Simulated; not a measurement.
# NbNO: single points about a listed cell

How do energy, forces, pressure and gap of NbNO change under random distortions? Each case is one self-consistent run.

Computed with an electronic-structure code (DFT PBE, scalar-relativistic, plane waves, PAW, unless a step's input says otherwise).

### Step 1. The structure to begin with

Symmetry: P2_1/c, No. 14, monoclinic system. The conventional cell has a = 4.970 Å, b = 5.033 Å, c = 5.193 Å, α = 90.00°, β = 100.23°, γ = 90.00°. Nb (site symmetry 1) is surrounded by 3 O at 1.99 to 2.14 Å and 4 N at 2.06 to 2.17 Å. N (site symmetry 1) is surrounded by 4 Nb at 2.06 to 2.17 Å. O (site symmetry 1) has 3 Nb at 1.99 to 2.14 Å as nearest neighbours.

Structure file:

```cif
data_structure
_symmetry_space_group_name_H-M 'P2_1/c'
_symmetry_Int_Tables_number 14
_cell_length_a 4.9700
_cell_length_b 5.0330
_cell_length_c 5.1930
_cell_angle_alpha 90.000
_cell_angle_beta 100.230
_cell_angle_gamma 90.000
_cell_volume 127.83
loop_
_atom_site_label
_atom_site_type_symbol
_atom_site_symmetry_multiplicity
_atom_site_Wyckoff_symbol
_atom_site_fract_x
_atom_site_fract_y
_atom_site_fract_z
_atom_site_occupancy
Nb1 Nb 4 e 0.29110 0.04720 0.21510 1
N1 N 4 e 0.44020 0.75460 0.47820 1
O1 O 4 e 0.06360 0.32440 0.34760 1
```

The structure comes from the Crystallography Open Database.

### Step 2. A random distortion, cell strained

The change: strain xx, yy, zz, yz, xz, xy = -1.9, +0.1, -0.6, -2.0, -2.0, +0.5 %; atoms moved by 0.25 Å root mean square, at most 0.35 Å.

Input file input.yaml:

```yaml
crystal:
  lattice:
    - [4.8761167, 0.0248997, -0.0994]
    - [0.02521533, 5.03979455, -0.10040835]
    - [-1.007064105, -0.1065739973, 5.1002726344]
  atoms:
    - { symbol: Nb, position: [0.3223502744, 0.0974265051, 0.2063649496] }
    - { symbol: Nb, position: [0.7109725589, 0.6063078879, 0.32212376] }
    - { symbol: Nb, position: [0.6720019982, 0.9572903636, 0.7858725179] }
    - { symbol: Nb, position: [0.317909118, 0.4476301212, 0.6694210086] }
    - { symbol: "N", position: [0.4422832299, 0.7606182794, 0.4630349819] }
    - { symbol: "N", position: [0.5904438241, 0.2204871448, 0.0410781624] }
    - { symbol: "N", position: [0.5150223519, 0.2545833896, 0.4754420072] }
    - { symbol: "N", position: [0.4745927149, 0.7563934433, 0.9509107945] }
    - { symbol: O, position: [0.0679713561, 0.2894923902, 0.3838316743] }
    - { symbol: O, position: [0.8887853684, 0.8044059607, 0.1583583845] }
    - { symbol: O, position: [0.936095736, 0.6624408504, 0.6670895214] }
    - { symbol: O, position: [0.061571469, 0.1429256507, 0.8764722377] }
basis:
  ecutwfc: 420
kpoints:
  mp_grid: { grid: [6, 6, 6] }
hamiltonian:
  xc: pbe
scf:
  occupations: { method: gaussian, width: 0.02 }
output:
  forces: true
  stress: true
  eigenvalues: true
  populations: true
```

Command:

```console
> dft run input.yaml --threads 2 --pin off --max-ram 3584MiB --backend cpu --events-out ev --progress --plain --runs-dir out
```

Output, shortened:

```text
Warning: RAYON_NUM_THREADS=2 ignored (pool sized by the plan → 2); use --threads N
[...]
Pseudopotentials: kind: paw
Pseudopotential: Nb, paw, valence charge 13, recommended cutoff 420 eV (normal), Nb.paw
Pseudopotential: N, paw, valence charge 5, recommended cutoff 420 eV (normal), N.paw
Pseudopotential: O, paw, valence charge 6, recommended cutoff 420 eV (normal), O.paw
Functional definition: PBE
[...]
Crystal: 12 atoms, lattice volume = 124.780 Å³
Basis set: ecut = 420 eV, 2447 PW (Γ), exchange–correlation on 72×72×72 points (8 copies of the dense FFT grid, shifted against one another)
Bands: 60, of which v1, the nominal top of the filled ones, is band 48 counted from 1 (47 counted from 0)
Symmetry: 1 space group operations
Space group: P1 (ITA 1), of the structure as read, at distance tolerance 5.0e-5 Å
k-points: 112 of 216 (time reversal used)
[...]
SCF iter   1: F=—  HF=-22017.015314 eV  |F-HF|=—  |Δ(HF+E_count)|=         —  Δρ=1.17e-2  dr2=1.33e-1  ethr=1.77e-3  ⟨swp⟩=7.1  Hψ=25714  notcnv=0  defer=92
[...]
SCF iter  10: F=-22017.001613 eV  HF=-22017.001613 eV  |F-HF|=2.28e-9  |Δ(HF+E_count)|=   2.90e-8  Δρ=3.77e-6  dr2=2.22e-8  ethr=1.04e-10  ⟨swp⟩=10.7  Hψ=25913  notcnv=0
[...]
SCF converged after 10 iterations
Free energy (F): -22017.001613 eV
[...]
E sigma→0 (E₀):  -22017.001613 eV
Fermi energy:    14.309031 eV
[...]
--- Forces (eV/Å), atoms counted from 1 ---
  atom   1  Nb    -6.09200138   -10.07462234    -7.30893089
  atom   2  Nb     2.34103946    -8.42658257    -2.70833293
  atom   3  Nb     4.65285335     1.37503555     0.08360855
  atom   4  Nb    -3.70682891     2.75432621     6.44050529
  atom   5  N     -4.62673654     2.13384969     0.32630752
  atom   6  N      1.16176245     5.95304921    -2.61650390
  atom   7  N      9.23472797     2.58006683     8.52881392
  atom   8  N     -5.73417948    -3.66730618     0.78942923
[...]
--- Stress (GPa, compression-positive) ---
       62.260178       3.227480       0.567465
        3.227479      37.546532      11.400695
        0.567465      11.400695      53.584260
  P = ⅓ Tr σ = 51.1303 GPa (511.303 kbar)
--- Band table (eV; the first three rows and the last of 112) ---
[...]
--- Löwdin populations: 12 sites ---
  site symbol       q [e]
     0     Nb     11.7872
     1     Nb     11.7465
     2     Nb     11.8049
     3     Nb     11.7440
     4      N      5.6005
     5      N      5.5683
     6      N      5.4958
     7      N      5.5688
     8      O      6.5252
     9      O      6.4696
    10      O      6.5735
    11      O      6.6256
  spilling = 0.005104 (of n_electrons = 96.000000)
```

It took 30 s on 2 threads of Intel Xeon 6975P-C (Granite Rapids), shared host; peak memory 0.86 GiB.

Per atom:

```
atom  Löwdin electrons
 Nb1             11.79
 Nb2             11.75
 Nb3             11.80
 Nb4             11.74
  N5              5.60
  N6              5.57
  N7              5.50
  N8              5.57
  O9              6.53
 O10              6.47
 O11              6.57
 O12              6.63
```

The Löwdin counts miss 0.49 of the 96 electrons, which the atomic orbitals do not span, so they are no charges.

### Step 3. A run with other settings

Edit input.yaml of step 2 so:

```diff
@@ -28,4 +28,4 @@
   forces: true
+  eigenvalues: true
   stress: true
-  eigenvalues: true
-  populations: true
+total_charge: -1
```

Command:

```console
> dft run input.yaml --threads 2 --pin off --max-ram 3584MiB --backend cpu --events-out ev --progress --plain --runs-dir out
```

Output, shortened:

```text
Warning: RAYON_NUM_THREADS=2 ignored (pool sized by the plan → 2); use --threads N
[...]
[... 5 set-up lines as earlier in the session ...]
[...]
Crystal: 12 atoms, lattice volume = 124.780 Å³
Basis set: ecut = 420 eV, 2447 PW (Γ), exchange–correlation on 72×72×72 points (8 copies of the dense FFT grid, shifted against one another)
Bands: 61, of which v1, the nominal top of the filled ones, is band 49 counted from 1 (48 counted from 0)
[... 2 set-up lines as earlier in the session ...]
k-points: 112 of 216 (time reversal used)
[...]
SCF converged after 10 iterations
Free energy (F): -22001.771755 eV
[...]
E sigma→0 (E₀):  -22001.771386 eV
Entropy (-TS):   -0.000739 eV (-0.062 meV/atom)
Fermi energy:    15.426320 eV
[...]
--- Forces (eV/Å), atoms counted from 1 ---
  atom   1  Nb    -5.43004279    -9.79927267    -7.02719679
  atom   2  Nb     1.25901993    -8.51484010    -2.35309763
  atom   3  Nb     4.60344929     2.17166676    -0.44001249
  atom   4  Nb    -3.26293898     2.76416365     7.08304547
  atom   5  N     -4.99550810     1.65395615     0.09304238
  atom   6  N      1.50606218     5.54172453    -2.17952094
  atom   7  N      9.41919584     2.55067111     7.75854002
  atom   8  N     -5.89998853    -3.70514578     1.17813417
[...]
--- Stress (GPa, compression-positive) ---
       61.041205       4.178014      -0.939750
        4.178013      32.917093      12.817811
       -0.939750      12.817811      52.091456
  P = ⅓ Tr σ = 48.6833 GPa (486.833 kbar)
--- Band table (eV; the first three rows and the last of 112) ---
[...]
```

Wall time 28 s (2 threads of Intel Xeon 6975P-C (Granite Rapids), shared host); peak memory 0.88 GiB.

### Step 4. Can this result be trusted?

This run ends as converged. Convergence says nothing about whether the input makes sense.

The suspect setting: total_charge is -1. With this charge the calculation describes a differently charged system.

To undo it: delete total_charge (the default then holds).

```
    run     ending   energy change  pressure (GPa)  gap (eV)  force (eV/Å)  cycles  time
 step 2  converged               -            51.1      1.11         13.86      10  30 s
altered  converged  not comparable            48.7      0.00         13.22      10  28 s
```

A change of charge puts the total energy on another scale; the pressure goes from 51.1 to 48.7 GPa, the Fermi level moves into a band, so no gap parts filled from empty levels (it was 1.11 eV) and the largest force goes from 13.86 to 13.22 eV/Å. A charged periodic cell is neutralised by a uniform background, so its energy and pressure also depend on the cell's size.

### Step 5. Random moves and strain, cell strained

What differs from the listed cell: strain xx, yy, zz, yz, xz, xy = -2.1, -0.7, +1.6, -1.3, -1.4, +0.3 %; atoms moved by 0.10 Å root mean square, at most 0.16 Å.

Input file input.yaml:

```yaml
crystal:
  lattice:
    - [4.8678665, 0.0126238, -0.0695303]
    - [0.01278382, 4.99671207, -0.06331514]
    - [-0.9748193471, -0.0666319891, 5.2057286278]
  atoms:
    - { symbol: Nb, position: [0.2911778984, 0.0424274985, 0.2020639547] }
    - { symbol: Nb, position: [0.713597469, 0.5586603616, 0.2901656856] }
    - { symbol: Nb, position: [0.7149864024, 0.9380314723, 0.8015971742] }
    - { symbol: Nb, position: [0.290414169, 0.4648286112, 0.7257057288] }
    - { symbol: "N", position: [0.4258835689, 0.7290247963, 0.4795090835] }
    - { symbol: "N", position: [0.5653684705, 0.2382300417, 0.0230092879] }
    - { symbol: "N", position: [0.5764421, 0.2406751838, 0.5114682199] }
    - { symbol: "N", position: [0.4164632263, 0.7518077091, 0.9539320574] }
    - { symbol: O, position: [0.0619420094, 0.3437959865, 0.3518501186] }
    - { symbol: O, position: [0.9383778883, 0.8377558514, 0.160955027] }
    - { symbol: O, position: [0.9292261466, 0.6728084244, 0.654965334] }
    - { symbol: O, position: [0.0761202882, 0.1819540632, 0.8447763715] }
basis:
  ecutwfc: 420
kpoints:
  mp_grid: { grid: [6, 6, 6] }
hamiltonian:
  xc: pbe
scf:
  occupations: { method: gaussian, width: 0.02 }
output:
  forces: true
  stress: true
  eigenvalues: true
  populations: true
```

Command:

```console
> dft run input.yaml --threads 2 --pin off --max-ram 3584MiB --backend cpu --events-out ev --progress --plain --runs-dir out
```

Output, shortened:

```text
Warning: RAYON_NUM_THREADS=2 ignored (pool sized by the plan → 2); use --threads N
[...]
[... 5 set-up lines as earlier in the session ...]
[...]
Crystal: 12 atoms, lattice volume = 126.261 Å³
Basis set: ecut = 420 eV, 2459 PW (Γ), exchange–correlation on 72×72×72 points (8 copies of the dense FFT grid, shifted against one another)
Bands: 60, of which v1, the nominal top of the filled ones, is band 48 counted from 1 (47 counted from 0)
[... 2 set-up lines as earlier in the session ...]
k-points: 112 of 216 (time reversal used)
[...]
  atom   3  Nb    -1.69313605     3.08512877    -3.10373887
  atom   4  Nb     1.72471194    -3.44376600    -2.05577618
  atom   5  N      0.89492084     2.02465429    -0.93887688
  atom   6  N      0.49893243     2.29404881     0.26793253
  atom   7  N     -0.78435733    -1.31840834     0.67476470
  atom   8  N      0.91842581     0.55515755     3.05085654
[...]
--- Stress (GPa, compression-positive) ---
       20.142552       2.333829       3.491689
        2.333829      11.628916       3.525997
        3.491688       3.525997       3.605297
  P = ⅓ Tr σ = 11.7923 GPa (117.923 kbar)
--- Band table (eV; the first three rows and the last of 112) ---
[...]
--- Löwdin populations: 12 sites ---
  site symbol       q [e]
     0     Nb     11.6961
     1     Nb     11.6793
     2     Nb     11.6896
     3     Nb     11.6960
     4      N      5.6348
     5      N      5.6402
     6      N      5.6385
     7      N      5.6117
     8      O      6.5794
     9      O      6.5649
    10      O      6.5460
    11      O      6.5852
  spilling = 0.004568 (of n_electrons = 96.000000)
```

Wall time 29 s (2 threads of Intel Xeon 6975P-C (Granite Rapids), shared host); peak memory 0.87 GiB.

Site by site:

```
atom  Löwdin electrons
 Nb1             11.70
 Nb2             11.68
 Nb3             11.69
 Nb4             11.70
  N5              5.63
  N6              5.64
  N7              5.64
  N8              5.61
  O9              6.58
 O10              6.56
 O11              6.55
 O12              6.59
```

The Löwdin counts miss 0.44 of the 96 electrons, which the atomic orbitals do not span, so they are no charges.

Sizes of the forces (eV/Å): Nb1 3.65, Nb2 3.19, Nb3 4.69, Nb4 4.37, N5 2.40, N6 2.36, N7 1.68, N8 3.23, O9 1.10, O10 0.76, O11 0.71, O12 2.14.

### Step 6. Results

| step | case | energy (meV/atom) | pressure (GPa) | largest force (eV/Å) | gap on the mesh (eV) |
| --- | --- | --- | --- | --- | --- |
|  | listed cell, run earlier | 0 | 5.1 | 0.79 | 1.56 |
| 2 | a random distortion, cell strained | +727.9 | 51.1 | 13.86 | 1.11 |
| 5 | random moves and strain, cell strained | +139.0 | 11.8 | 4.69 | 1.15 |

Energies are counted from the listed cell, with the smearing taken to zero. 

The listed cell carries 5.1 GPa and forces up to 0.79 eV/Å at this level, so it is not this functional's equilibrium. No comparable point lies below the listed cell. The costliest is step 2, at 728 meV/atom. Among the distorted cells of the listed formula and level the largest force, 13.86 eV/Å, acts on Nb1 in step 2. Among the distorted cells of the listed formula and level the gap runs from 1.11 eV to 1.15 eV.

These are semilocal Kohn-Sham gaps, which aren't the measured quantity. Such gaps usually fall short of the measured ones.
